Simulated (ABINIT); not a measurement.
# ScGa3 (Pm-3m) in ABINIT: further runs

Aim: see how the results for ScGa3 move with the level of theory and the settings. Levels: PBE, BP86, SOGGA, LDA. Tasks: equation of state, band structure.

Program: ABINIT 10.8.3 (patched build). These are calculated values, not measurements. Logs are shortened: lines on timing, memory, paths and dates and some standing lists are left out, and cuts for length are marked. The log counts tension as positive stress, the text compression.

### Step 1. Starting point

The structure is cubic, space group Pm-3m (No. 221). Conventional cell: a = 4.095 Å, b = 4.095 Å, c = 4.095 Å, α = 90.00°, β = 90.00°, γ = 90.00°. Ga (site symmetry 4/mmm) has 8 Ga at 2.90 Å and 4 Sc at 2.90 Å as nearest neighbours. Sc (site symmetry m-3m) is surrounded by 12 Ga at 2.90 Å.

### Step 2. Equation of state, PBE

Input file run.abi:

```
# Datasets: one volume each
ndtset 7
getwfk -1
scalecart1 3*0.9795861087
scalecart2 3*0.9864848297
scalecart3 3*0.9932883884
scalecart4 3*1.0000000000
scalecart5 3*1.0066227096
scalecart6 3*1.0131594038
scalecart7 3*1.0196128224

# Pseudopotentials
pp_dirpath "./"
pseudos "Ga.GGA_PBE-JTH.xml, Sc.GGA_PBE-JTH.xml"

# Structure
acell 7.7384284803 7.7384284803 7.7384284803
rprim
     1.0000000000     0.0000000000     0.0000000000
     0.0000000000     1.0000000000     0.0000000000
     0.0000000000     0.0000000000     1.0000000000
ntypat 2
znucl 31 21
natom 4
typat 1 1 1 2
xred
     0.5000000000     0.5000000000     0.0000000000
     0.5000000000     0.0000000000     0.5000000000
     0.0000000000     0.5000000000     0.5000000000
     0.0000000000     0.0000000000     0.0000000000

# Plane-wave basis
ecut 12.0
pawecutdg 24.0

# k points
kptopt 1
ngkpt 7 7 7
nshiftk 1
shiftk 0.0 0.0 0.0

# Exchange and correlation
ixc 11

# Bands and occupations
nband 30
occopt 3
tsmear 0.00183747

# SCF cycle
nstep 100
tolvrs 1.0e-9

# Output
iomode 3
prtwf 1
prtden 0
prteig 0
prtebands 0
```

Potentials or basis: JTH PAW PBE v2.0.

Launch:

```bash
$ abinit run.abi > log 2>&1
```

run.abo:

```text
.Version 10.8.3 of ABINIT
 DATASET    1 : space group Pm -3 m (#221); Bravais cP (primitive cubic)
================================================================================
 Values of the parameters that define the memory need for DATASET  1.
     intxc =       0    ionmov =       0      iscf =      17    lmnmax =      18
     lnmax =       6     mgfft =      24  mpssoang =       3    mqgrid =    3001
     natom =       4  nloc_mem =       2    nspden =       1   nspinor =       1
    nsppol =       1      nsym =      48    n1xccc =       1    ntypat =       2
    occopt =       3   xclevel =       2
       mpw =         882          nfft =       13824          nkpt =          20
 PAW method is used; the additional fine FFT grid is defined by:
   mgfftf=        36    nfftf =     46656
================================================================================
================================================================================
[... 71 lines left out ...]
 DATASET    7 : space group Pm -3 m (#221); Bravais cP (primitive cubic)
================================================================================
 Values of the parameters that define the memory need for DATASET  7.
     intxc =       0    ionmov =       0      iscf =      17    lmnmax =      18
     lnmax =       6     mgfft =      27  mpssoang =       3    mqgrid =    3001
     natom =       4  nloc_mem =       2    nspden =       1   nspinor =       1
    nsppol =       1      nsym =      48    n1xccc =       1    ntypat =       2
    occopt =       3   xclevel =       2
       mpw =         985          nfft =       19683          nkpt =          20
 PAW method is used; the additional fine FFT grid is defined by:
   mgfftf=        36    nfftf =     46656
================================================================================
================================================================================

--------------------------------------------------------------------------------
------------- Echo of variables that govern the present computation ------------
--------------------------------------------------------------------------------
 -outvars: echo values of preprocessed input variables --------
            acell      7.7384284803E+00  7.7384284803E+00  7.7384284803E+00 Bohr
              amu      6.97230000E+01  4.49559100E+01
             ecut      1.20000000E+01 Hartree
           getwfk          -1
              ixc          11
           jdtset        1    2    3    4    5    6    7
         kptrlatt        7    0    0      0    7    0      0    0    7
          kptrlen1     5.30631993E+01
          kptrlen2     5.34368961E+01
          kptrlen3     5.38054381E+01
          kptrlen4     5.41689994E+01
          kptrlen5     5.45277449E+01
          kptrlen6     5.48818311E+01
          kptrlen7     5.52314063E+01
            natom           4
            nband          30
           ndtset           7
            ngfft1         24      24      24
            ngfft2         24      24      24
[... 107 lines left out ...]

 chkinp: Checking input parameters for consistency, jdtset=   2.
[... 40 lines left out ...]
 getcut: wavevector=  0.0000  0.0000  0.0000  ngfft=  36  36  36
         ecut(hartree)=     24.000   => boxcut(ratio)=   2.15346

--- Pseudopotential description ------------------------------------------------
- pspini: atom type   1  psp file is ./Ga.GGA_PBE-JTH.xml
 Pseudopotential format is: paw10
 basis_size (lnmax)=  6 (lmn_size= 18), orbitals=   0   0   1   1   2   2
 Spheres core radius: rc_sph= 2.10359248
 Shapefunction is BESSEL type: shapef(r,l)=aa(1,l)*jl(q(1,l)*r)+aa(2,l)*jl(q(2,l)*r)
 Radius for shape functions =  1.80829011
 Compensation charge density is not taken into account in XC energy/potential

- pspini: atom type   2  psp file is ./Sc.GGA_PBE-JTH.xml
 Pseudopotential format is: paw10
 basis_size (lnmax)=  6 (lmn_size= 18), orbitals=   0   0   1   1   2   2
 Spheres core radius: rc_sph= 2.41050872
 Shapefunction is BESSEL type: shapef(r,l)=aa(1,l)*jl(q(1,l)*r)+aa(2,l)*jl(q(2,l)*r)
 Radius for shape functions =  2.10063212
 Compensation charge density is not taken into account in XC energy/potential

   4.32698166E+03                                ecore*ucvol(ha*bohr**3)
--------------------------------------------------------------------------------

[... 1384 lines left out ...]
-Cartesian components of stress tensor (GPa)         [Pressure= -4.8563E+00 GPa]
- sigma(1 1)=  4.85634389E+00  sigma(3 2)=  0.00000000E+00
- sigma(2 2)=  4.85634389E+00  sigma(3 1)=  0.00000000E+00
- sigma(3 3)=  4.85634389E+00  sigma(2 1)=  0.00000000E+00

== END DATASET(S) ==============================================================
================================================================================

 -outvars: echo values of variables after computation  --------
            acell      7.7384284803E+00  7.7384284803E+00  7.7384284803E+00 Bohr
           etotal1    -2.8432090012E+02
           etotal2    -2.8432265425E+02
           etotal3    -2.8432386828E+02
           etotal4    -2.8432461537E+02
           etotal5    -2.8432484766E+02
           etotal6    -2.8432471819E+02
           etotal7    -2.8432421782E+02
            fcart1    -0.0000000000E+00 -0.0000000000E+00 -0.0000000000E+00
                      -0.0000000000E+00 -0.0000000000E+00 -0.0000000000E+00
                      -0.0000000000E+00 -0.0000000000E+00 -0.0000000000E+00
                      -0.0000000000E+00 -0.0000000000E+00 -0.0000000000E+00
            fcart2    -0.0000000000E+00 -0.0000000000E+00 -0.0000000000E+00
                      -0.0000000000E+00 -0.0000000000E+00 -0.0000000000E+00
                      -0.0000000000E+00 -0.0000000000E+00 -0.0000000000E+00
                      -0.0000000000E+00 -0.0000000000E+00 -0.0000000000E+00
            fcart3    -0.0000000000E+00 -0.0000000000E+00 -0.0000000000E+00
                      -0.0000000000E+00 -0.0000000000E+00 -0.0000000000E+00
[... 66 lines left out ...]
                       2.0474999986E+00  0.0000000000E+00  2.0474999986E+00
                       0.0000000000E+00  2.0474999986E+00  2.0474999986E+00
                       0.0000000000E+00  0.0000000000E+00  0.0000000000E+00
           xangst5     2.0610599965E+00  2.0610599965E+00  0.0000000000E+00
                       2.0610599965E+00  0.0000000000E+00  2.0610599965E+00
                       0.0000000000E+00  2.0610599965E+00  2.0610599965E+00
                       0.0000000000E+00  0.0000000000E+00  0.0000000000E+00
           xangst6     2.0744438779E+00  2.0744438779E+00  0.0000000000E+00
                       2.0744438779E+00  0.0000000000E+00  2.0744438779E+00
                       0.0000000000E+00  2.0744438779E+00  2.0744438779E+00
                       0.0000000000E+00  0.0000000000E+00  0.0000000000E+00
           xangst7     2.0876572524E+00  2.0876572524E+00  0.0000000000E+00
                       2.0876572524E+00  0.0000000000E+00  2.0876572524E+00
                       0.0000000000E+00  2.0876572524E+00  2.0876572524E+00
                       0.0000000000E+00  0.0000000000E+00  0.0000000000E+00
             xred      5.0000000000E-01  5.0000000000E-01  0.0000000000E+00
                       5.0000000000E-01  0.0000000000E+00  5.0000000000E-01
                       0.0000000000E+00  5.0000000000E-01  5.0000000000E-01
                       0.0000000000E+00  0.0000000000E+00  0.0000000000E+00
 Calculation completed.
```

It took 2 min on 1 thread of Arm Neoverse V2, shared host; peak memory 0.14 GiB.

Results:

- Equilibrium volume: 17.56 Å³/atom
- Bulk modulus: 65 GPa
- Pressure derivative of the bulk modulus: 4.1 (rough: it moves with the points fitted)

Energy against volume, from the lowest point:
| volume (Å³/atom) | energy (meV/atom) |
| --- | --- |
| 16.137 | 26.85 |
| 16.481 | 14.92 |
| 16.824 | 6.66 |
| 17.167 | 1.58 |
| 17.511 | 0.00 |
| 17.854 | 0.88 |
| 18.197 | 4.28 |

Caveat: the cutoff is too short for stress, so the log's stress isn't used; pressures at fixed basis lie under the slope of the energies.

### Step 3. Band structure, BP86

Input file run.abi:

```
# Datasets: ground state, then fixed potential
ndtset 2

# Pseudopotentials
pp_dirpath "./"
pseudos "Ga.GGA_PBE-JTH.xml, Sc.GGA_PBE-JTH.xml"

# Structure
acell 3*1.0 Angstrom
rprim
     4.0950000000     0.0000000000     0.0000000000
     0.0000000000     4.0950000000     0.0000000000
     0.0000000000     0.0000000000     4.0950000000
ntypat 2
znucl 31 21
natom 4
typat 1 1 1 2
xcart
     3.8692142402     3.8692142402     0.0000000000
     3.8692142402     0.0000000000     3.8692142402
     0.0000000000     3.8692142402     3.8692142402
     0.0000000000     0.0000000000     0.0000000000

# Plane-wave basis
ecut 17.0
pawecutdg 34.0

# Exchange and correlation
ixc -106132

# Bands and occupations
occopt 3
tsmear 0.00183747

# SCF cycle
nstep 100

# Output
iomode 3
prtwf 0
prteig 0
prtebands 0
enunit 1
prtden1 1
prtvha1 1
prtvclmb1 1
prtpot1 1

# Dataset 1
kptopt1 1
ngkpt1 7 7 7
nshiftk1 1
shiftk1 0.0 0.0 0.0
nband1 30
tolvrs1 1.0e-9

# Dataset 2: bands along G-X-M-G-R-X
iscf2 -2
getden2 1
nband2 34
nbdbuf2 2
tolwfr2 1.0e-12
kptopt2 -5
ndivsm2 5
prteig2 1
kptbounds2
     0.0000000000     0.0000000000     0.0000000000
     0.0000000000     0.5000000000     0.0000000000
     0.5000000000     0.5000000000     0.0000000000
     0.0000000000     0.0000000000     0.0000000000
     0.5000000000     0.5000000000     0.5000000000
     0.0000000000     0.5000000000     0.0000000000
```

Potentials or basis: JTH PAW PBE v2.0.

Launch:

```bash
$ abinit run.abi > log 2>&1
```

run.abo:

```text
.Version 10.8.3 of ABINIT
 DATASET    1 : space group Pm -3 m (#221); Bravais cP (primitive cubic)
================================================================================
 Values of the parameters that define the memory need for DATASET  1.
     intxc =       0    ionmov =       0      iscf =      17    lmnmax =      18
     lnmax =       6     mgfft =      30  mpssoang =       3    mqgrid =    3001
     natom =       4  nloc_mem =       2    nspden =       1   nspinor =       1
    nsppol =       1      nsym =      48    n1xccc =       1    ntypat =       2
    occopt =       3   xclevel =       2
       mpw =        1562          nfft =       27000          nkpt =          20
 PAW method is used; the additional fine FFT grid is defined by:
   mgfftf=        45    nfftf =     91125
================================================================================
================================================================================

 DATASET    2 : space group Pm -3 m (#221); Bravais cP (primitive cubic)
================================================================================
[... 1006 lines left out ...]

 -outvars: echo values of variables after computation  --------
            acell      1.8897261259E+00  1.8897261259E+00  1.8897261259E+00 Bohr
           etotal1    -2.8452092680E+02
            fcart1    -0.0000000000E+00 -0.0000000000E+00 -0.0000000000E+00
                      -0.0000000000E+00 -0.0000000000E+00 -0.0000000000E+00
                      -0.0000000000E+00 -0.0000000000E+00 -0.0000000000E+00
                      -0.0000000000E+00 -0.0000000000E+00 -0.0000000000E+00
            rprim      4.0950000000E+00  0.0000000000E+00  0.0000000000E+00
                       0.0000000000E+00  4.0950000000E+00  0.0000000000E+00
                       0.0000000000E+00  0.0000000000E+00  4.0950000000E+00
           strten1    -6.1204080710E-05 -6.1204080710E-05 -6.1204080710E-05
                       0.0000000000E+00  0.0000000000E+00  0.0000000000E+00
           xangst      2.0475000000E+00  2.0475000000E+00  0.0000000000E+00
                       2.0475000000E+00  0.0000000000E+00  2.0475000000E+00
                       0.0000000000E+00  2.0475000000E+00  2.0475000000E+00
                       0.0000000000E+00  0.0000000000E+00  0.0000000000E+00
             xred      5.0000000000E-01  5.0000000000E-01  0.0000000000E+00
                       5.0000000000E-01  0.0000000000E+00  5.0000000000E-01
                       0.0000000000E+00  5.0000000000E-01  5.0000000000E-01
                       0.0000000000E+00  0.0000000000E+00  0.0000000000E+00
 Calculation completed.
```

Wall time 86 s (1 thread of Arm Neoverse V2, shared host); peak memory 0.14 GiB.

What came out:

```yaml
Free_energy: -7742.2088 eV
Pressure: 1.8 GPa
Band_gap_on_the_k_mesh: none (metal or under the smearing width)
Valence_electrons_inside_the_program's_atomic_spheres: Ga 11.07; Sc 9.25
```

Levels at the corners of the path, in eV from the Fermi level:
| point | band 21 | band 22 | band 23 | band 24 | band 25 | band 26 | band 27 | band 28 | band 29 | band 30 |
| --- | --- | --- | --- | --- | --- | --- | --- | --- | --- | --- |
| Γ | -3.16 | -3.16 | -1.88 | -1.88 | -1.88 | 1.73 | 1.73 | 1.73 | 3.22 | 3.44 |
| X | -8.01 | -1.60 | -1.60 | -1.31 | -1.11 | 1.53 | 1.53 | 1.83 | 1.90 | 2.68 |
| M | -6.46 | -6.46 | -4.26 | -0.40 | -0.40 | 1.44 | 2.09 | 2.27 | 2.28 | 3.27 |
| Γ | -3.16 | -3.16 | -1.88 | -1.88 | -1.88 | 1.73 | 1.73 | 1.73 | 3.22 | 3.44 |
| R | -5.64 | -5.64 | -4.37 | -2.97 | -2.97 | -2.97 | 2.43 | 2.51 | 2.51 | 3.62 |
| X | -8.01 | -1.60 | -1.60 | -1.31 | -1.11 | 1.53 | 1.53 | 1.83 | 1.90 | 2.68 |

Caveat: the PAW data sets were made with another functional, which shifts forces and pressure a little.

### Step 4. Band structure, SOGGA

run.abi, as its differences from that of step 3:

```diff
@@ -17,6 +17,6 @@
 typat 1 1 1 2
-xcart
-     3.8692142402     3.8692142402     0.0000000000
-     3.8692142402     0.0000000000     3.8692142402
-     0.0000000000     3.8692142402     3.8692142402
+xred
+     0.5000000000     0.5000000000     0.0000000000
+     0.5000000000     0.0000000000     0.5000000000
+     0.0000000000     0.5000000000     0.5000000000
      0.0000000000     0.0000000000     0.0000000000
@@ -24,3 +24,3 @@
 # Plane-wave basis
-ecut 17.0
+ecut 462.593566 eV
 pawecutdg 34.0
@@ -28,3 +28,3 @@
 # Exchange and correlation
-ixc -106132
+ixc -150130
 
@@ -32,3 +32,3 @@
 occopt 3
-tsmear 0.00183747
+tsmear 0.05 eV
 
@@ -42,7 +42,3 @@
 prtebands 0
-enunit 1
 prtden1 1
-prtvha1 1
-prtvclmb1 1
-prtpot1 1
 
@@ -63,3 +59,3 @@
 kptopt2 -5
-ndivsm2 5
+ndivsm2 6
 prteig2 1
```

Launch:

```bash
$ abinit run.abi > log 2>&1
```

Run time: 100 s. Hardware: 1 thread of Arm Neoverse V2, shared host; peak memory 0.14 GiB.

Results (log left out):

```
Free energy                                           : -7727.8711 eV
Pressure                                              : -3.9 GPa
Band gap on the k mesh                                : none (metal or under the smearing width)
Valence electrons inside the program's atomic spheres : Ga 11.03; Sc 9.23
```

Levels at the corners of the path, in eV from the Fermi level:
| point | band 21 | band 22 | band 23 | band 24 | band 25 | band 26 | band 27 | band 28 | band 29 | band 30 |
| --- | --- | --- | --- | --- | --- | --- | --- | --- | --- | --- |
| Γ | -3.11 | -3.11 | -1.95 | -1.95 | -1.95 | 1.79 | 1.79 | 1.79 | 2.95 | 3.60 |
| X | -8.05 | -1.63 | -1.63 | -1.19 | -1.14 | 1.47 | 1.47 | 1.90 | 1.94 | 2.50 |
| M | -6.44 | -6.44 | -4.38 | -0.40 | -0.40 | 1.40 | 2.03 | 2.30 | 2.34 | 3.26 |
| Γ | -3.11 | -3.11 | -1.95 | -1.95 | -1.95 | 1.79 | 1.79 | 1.79 | 2.95 | 3.60 |
| R | -5.58 | -5.58 | -4.52 | -3.07 | -3.07 | -3.07 | 2.26 | 2.59 | 2.59 | 3.76 |
| X | -8.05 | -1.63 | -1.63 | -1.19 | -1.14 | 1.47 | 1.47 | 1.90 | 1.94 | 2.50 |

Caveat: the PAW data sets were made with another functional, which shifts forces and pressure a little.

### Step 5. Equation of state, LDA

Input file run.abi:

```
# Datasets: one volume each
ndtset 7
getwfk -1
scalecart1 3*0.9795861087
scalecart2 3*0.9864848297
scalecart3 3*0.9932883884
scalecart4 3*1.0000000000
scalecart5 3*1.0066227096
scalecart6 3*1.0131594038
scalecart7 3*1.0196128224

# Pseudopotentials
pp_dirpath "./"
pseudos "Ga.hgh, Sc.hgh"

# Structure
acell 7.7384284803 7.7384284803 7.7384284803
rprim
     1.0000000000     0.0000000000     0.0000000000
     0.0000000000     1.0000000000     0.0000000000
     0.0000000000     0.0000000000     1.0000000000
ntypat 2
znucl 31 21
natom 4
typat 1 1 1 2
xred
     0.5000000000     0.5000000000     0.0000000000
     0.5000000000     0.0000000000     0.5000000000
     0.0000000000     0.5000000000     0.5000000000
     0.0000000000     0.0000000000     0.0000000000

# Plane-wave basis
ecut 18.0

# k points
kptopt 1
ngkpt 7 7 7
nshiftk 1
shiftk 0.0 0.0 0.0

# Exchange and correlation
ixc 7

# Bands and occupations
nband 10
occopt 3
tsmear 0.00183747

# SCF cycle
nstep 100
tolvrs 1.0e-10

# Output
iomode 3
prtwf 1
prtden 0
prteig 0
prtebands 0
```

Potentials or basis: HGH LDA.

Launch:

```bash
$ abinit run.abi > log 2>&1
```

It took 40 s on 1 thread of Arm Neoverse V2, shared host; peak memory 0.11 GiB.

Results (log left out):

| Item | Value |
| --- | --- |
| Equilibrium volume | 15.23 Å³/atom (rough: see the caveat) |
| Bulk modulus | 97 GPa (rough) |

Energy against volume, from the lowest point:
```csv
volume (Å³/atom),energy (meV/atom)
16.137,0.00
16.481,11.29
16.824,25.30
17.167,41.25
17.511,58.90
17.854,78.16
18.197,98.45
```

Caveat: the cutoff is too short for stress, so the log's stress isn't used; pressures at fixed basis lie under the slope of the energies; the minimum lies near or beyond the end of the volumes run; HGH potentials are hard and often keep d shells in the core, so these values are rough.

### Step 6. Summary

```tsv
task	level	cutoff (eV)	fine-grid cutoff	gap on the mesh (eV)	pressure (GPa)
equation of state	PBE	327	653.073 eV	-	-
band structure	BP86	463	925.187 eV	none	1.8
band structure	SOGGA	463	925.187 eV	none	-3.9
```

Alike in all rows: potentials or basis JTH PAW PBE v2.0; no spin polarisation; cell as given; k mesh 7 × 7 × 7; smearing fermi-dirac 0.05 eV.

Caveats: the PAW data sets were made with another functional, which shifts forces and pressure a little (some runs); pressures at fixed basis lie under the slope of the energies (some runs).

Absolute energies hang on the potentials; compare differences alone.
